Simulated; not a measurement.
Structure: a 6-atom cell of LaOI started from a crystallographic database, at its r2SCAN+rVV10 minimum. The symmetry is P4/nmm (No. 129, tetragonal); conventional cell a = 4.152 Å, c = 9.128 Å, 26.23 Å³ an atom. La has 4 O at 2.39 Å and 4 I at 3.48 Å; I has 4 La at 3.48 Å; O has 4 La at 2.39 Å.

```cif
data_structure
_symmetry_space_group_name_H-M 'P 1'
_symmetry_Int_Tables_number 1
_cell_length_a 4.1525
_cell_length_b 4.1525
_cell_length_c 9.1283
_cell_angle_alpha 90.000
_cell_angle_beta 90.000
_cell_angle_gamma 90.000
_cell_volume 157.40
loop_
_atom_site_label
_atom_site_type_symbol
_atom_site_fract_x
_atom_site_fract_y
_atom_site_fract_z
_atom_site_occupancy
La1 La 0.00000 0.50000 0.12981 1
La2 La 0.50000 0.00000 0.87019 1
I1 I 0.00000 0.50000 0.66588 1
I2 I 0.50000 0.00000 0.33412 1
O1 O 0.00000 0.00000 0.00000 1
O2 O 0.50000 0.50000 0.00000 1
```

5 runs of a plane-wave code on this cell differ in the functional (and in the settings that go with it). Levels are in eV from each run's valence top; v1 is the last filled band, c1 the first empty one.

Run A, mean stress +0.6 GPa (compression positive):

| point | v5 | v3 | v1 | c1 | c2 | c3 |
| --- | --- | --- | --- | --- | --- | --- |
| Γ | -0.62 | -0.08 | 0.00 | 4.95 | 5.27 | 5.94 |
| X | -1.82 | -0.92 | -0.36 | 5.80 | 5.80 | 5.96 |
| M | -1.89 | -1.69 | -0.94 | 5.43 | 5.43 | 6.22 |

Run B, mean stress +1.5 GPa (compression positive):

| point | v5 | v3 | v1 | c1 | c2 | c3 |
| --- | --- | --- | --- | --- | --- | --- |
| Γ | -0.59 | -0.08 | 0.00 | 3.23 | 3.70 | 3.83 |
| X | -1.58 | -0.86 | -0.37 | 3.77 | 3.77 | 3.88 |
| M | -1.75 | -1.39 | -0.88 | 3.91 | 3.91 | 3.94 |

Run C, mean stress +1.0 GPa (compression positive):

| point | v5 | v3 | v1 | c1 | c2 | c3 |
| --- | --- | --- | --- | --- | --- | --- |
| Γ | -0.60 | -0.07 | 0.00 | 3.75 | 4.27 | 4.31 |
| X | -1.61 | -0.86 | -0.37 | 4.32 | 4.32 | 4.46 |
| M | -1.78 | -1.43 | -0.89 | 4.40 | 4.40 | 4.55 |

Run D, mean stress +0.8 GPa (compression positive):

| point | v5 | v3 | v1 | c1 | c2 | c3 |
| --- | --- | --- | --- | --- | --- | --- |
| Γ | -0.61 | -0.08 | 0.00 | 4.55 | 4.95 | 5.32 |
| X | -1.73 | -0.89 | -0.36 | 5.27 | 5.27 | 5.48 |
| M | -1.84 | -1.58 | -0.91 | 5.07 | 5.07 | 5.65 |

Run E, mean stress -3.5 GPa (compression positive):

| point | v5 | v3 | v1 | c1 | c2 | c3 |
| --- | --- | --- | --- | --- | --- | --- |
| Γ | -0.59 | -0.08 | 0.00 | 3.11 | 3.59 | 3.66 |
| X | -1.64 | -0.87 | -0.36 | 3.64 | 3.64 | 3.77 |
| M | -1.77 | -1.46 | -0.90 | 3.76 | 3.76 | 3.81 |

**Question.** Match the runs to LDA, PBE, r2SCAN, r2SCANh, DDH-PBE0.

**Answer.** A is DDH-PBE0, B is PBE, C is r2SCAN, D is r2SCANh, E is LDA. In order of the gap: LDA 3.11, PBE 3.23, r2SCAN 3.75, r2SCANh 4.55, DDH-PBE0 4.95 eV.

Calculated for a static, non-magnetic cell.

No spin-orbit coupling is included; it can move band edges with weight on the heavy atoms by tenths of an eV.

The stress of a hybrid is loosely converged in these runs.

The meshes of the hybrids are coarse, so their gaps aren't converged to the digits shown.

Run times: 8 timed runs behind this (inputs of 6 atoms) took 8 s to 1.9 min of wall time each (median 67 s), on 2 threads of AMD EPYC 7R13 (Zen 3), plus one NVIDIA H100 GPU for 2 of the runs. Among them: LDA single point, 8 s on 2 threads; PBE band structure, 13 s on 2 threads; r2SCAN single point, 16 s on 2 threads; r2SCANh single point, 1.7 min on one NVIDIA H100 GPU, with 2 threads; r2SCAN+rVV10 relaxation, 1.8 min on 2 threads. The times give a sense of scale, and aren't a controlled comparison. The hosts were shared, so the times are rough. The program was a development build.
